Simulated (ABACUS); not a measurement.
LiHg:

```
Hg Li
1.0
     3.28700    0.00000    0.00000
     0.00000    3.28700    0.00000
     0.00000    0.00000    3.28700
Hg Li
1 1
Direct
  0.50000 0.50000 0.50000
  0.00000 0.00000 0.00000
```

| Item | Value |
| --- | --- |
| Program | ABACUS 3.10.1 |
| Task | single point |
| Functional | PBE |
| Potentials or basis | PseudoDojo NC SR 0.4.1 PBE standard |
| Cutoff | 1007 eV |
| Density cutoff | 4027 eV |
| Basis | plane waves |
| k mesh | 8 × 8 × 8 |
| Occupations | fermi-dirac, width 0.05 eV |
| Spin | no spin polarisation |

On this cell: pressure 2.0 GPa; largest force zero by symmetry; band gap on the k mesh none (metal or under the smearing width).

The same run follows on a disturbed copy (atoms moved at random, drawn with an rms of 0.05 Å):

```
CELL_PARAMETERS angstrom
3.28700 0.00000 0.00000
0.00000 3.28700 0.00000
0.00000 0.00000 3.28700
ATOMIC_POSITIONS crystal
Hg 0.50996 0.50793 0.51465
Li 0.98446 0.99855 0.98433
```

What changes?

The energy (extrapolated to zero smearing) moves by +7.9 meV/atom; pressure 2.2 GPa; largest force 0.237 eV/Å; band gap on the k mesh none (metal or under the smearing width).

Forces on the atoms (eV/Å):
```
Hg  -0.149 -0.056 -0.176
Li   0.149  0.056  0.176
```

Stress tensor (GPa, compression positive):
```
2.24 0.07 0.23
0.07 2.31 0.09
0.23 0.09 2.20
```

Of two timed runs behind this (PBE single point; inputs of 2 atoms), the shorter took 6.8 s of wall time and the longer 45 s, on 4 MPI ranks of AMD EPYC 7B13 (Zen 3). Launch command: `OMP_NUM_THREADS=1 mpirun -np 4 abacus > log`. The hosts were shared with other jobs.
